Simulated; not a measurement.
**SiRu: band structure with PBEsol**

The system is SiRu.

```xyz
2
Lattice="2.9161 0.0000 0.0000 0.0000 2.9161 0.0000 0.0000 0.0000 2.9161" Properties=species:S:1:pos:R:3 pbc="T T T"
Ru    0.0000    0.0000    0.0000
Si    1.4581    1.4581    1.4581
```

The cell comes from a database or a generator and needn't be the stable form of this composition.

```
Program             : unnamed code
Task                : band structure
Functional          : PBEsol
Potentials or basis : all-electron LAPW, scalar-relativistic
Cutoff              : 250 eV (chosen from the basis error)
Basis error allowed : 0.001 eV/atom
k mesh              : 9 × 9 × 9
Occupations         : fermi-dirac, width 0.05 eV
Spin                : no spin polarisation
```

* Pressure: -1.4 GPa
* Band gap along the path: none (metal or under the smearing width)

Levels at the corners of the path, in eV from the Fermi level:
| point | band 15 | band 16 | band 17 | band 18 | band 19 | band 20 | band 21 | band 22 | band 23 |
| --- | --- | --- | --- | --- | --- | --- | --- | --- | --- |
| Γ | -5.23 | -5.23 | -0.95 | -0.95 | -0.95 | 2.59 | 2.59 | 2.59 | 9.38 |
| X | -8.40 | -4.25 | -3.40 | -3.40 | -0.62 | 1.12 | 5.36 | 8.87 | 8.87 |
| M | -4.64 | -4.31 | -4.31 | -2.55 | -2.55 | 0.62 | 3.28 | 4.38 | 5.93 |
| Γ | -5.23 | -5.23 | -0.95 | -0.95 | -0.95 | 2.59 | 2.59 | 2.59 | 9.38 |
| R | -7.18 | -7.18 | -3.23 | 0.72 | 0.72 | 2.72 | 2.72 | 2.72 | 6.43 |
| X | -8.40 | -4.25 | -3.40 | -3.40 | -0.62 | 1.12 | 5.36 | 8.87 | 8.87 |

Run time: 8.8 s on 1 thread of Arm Neoverse V1 (shared host), peak memory 0.26 GiB.
